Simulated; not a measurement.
Input and command of a calculation (plane waves; scalar-relativistic PAW potentials unless the input names others):

```yaml
crystal:
  lattice:
    - [2.156863872, -6.1277005857, 0.0]
    - [2.156863872, 6.1277005857, 0.0]
    - [0.0, 0.0, 4.4487700094]
  atoms:
    - { symbol: Pb, position: [0.6315624728, 0.3684375272, 0.75] }
    - { symbol: Pb, position: [0.3684375272, 0.6315624728, 0.25] }
    - { symbol: Se, position: [0.8608327231, 0.1391672769, 0.75] }
    - { symbol: Se, position: [0.1391672769, 0.8608327231, 0.25] }
basis:
  ecutwfc: 500
kpoints:
  mp_grid: { grid: [8, 8, 6] }
hamiltonian:
  xc: r2scan
scf:
  occupations: { method: gaussian, width: 0.02 }
  conv_thr: 400
  max_iter: 50
output:
  forces: true
  eigenvalues: true
  stress: true
```

```bash
dft run input.yaml --threads 1 --pin off --max-ram 2560MiB --backend cpu --events-out ev --progress --plain --runs-dir out
```

Q: Will this input run?

A: The program refuses it, because of a keyword of another program (scf.conv_thr: not typed → 400). Without that key it is accepted.

Abridged log:
```
Error: YAML parse error: error: line 19 column 3: unknown field `conv_thr`, expected one of max_iter, algorithm, n_extra_bands, self_checks, convergence, lower_state_search, omitted_lower_state_checks, lower_solution_reach, mixing, occupations, eigensolver, initial_density, exx
  --> <input>:19:3
   |
17 | scf:
18 |   occupations: { method: gaussian, width: 0.02 }
19 |   conv_thr: 400
   |   ^ unknown field `conv_thr`, expected one of max_iter, algorithm, n_extra_bands, self_checks, convergence, lower_state_search, omitted_lower_state_checks, lower_solution_reach, mixing, occupations, eigensolver, initial_density, exx
20 |   max_iter: 50
21 | output:
   |
```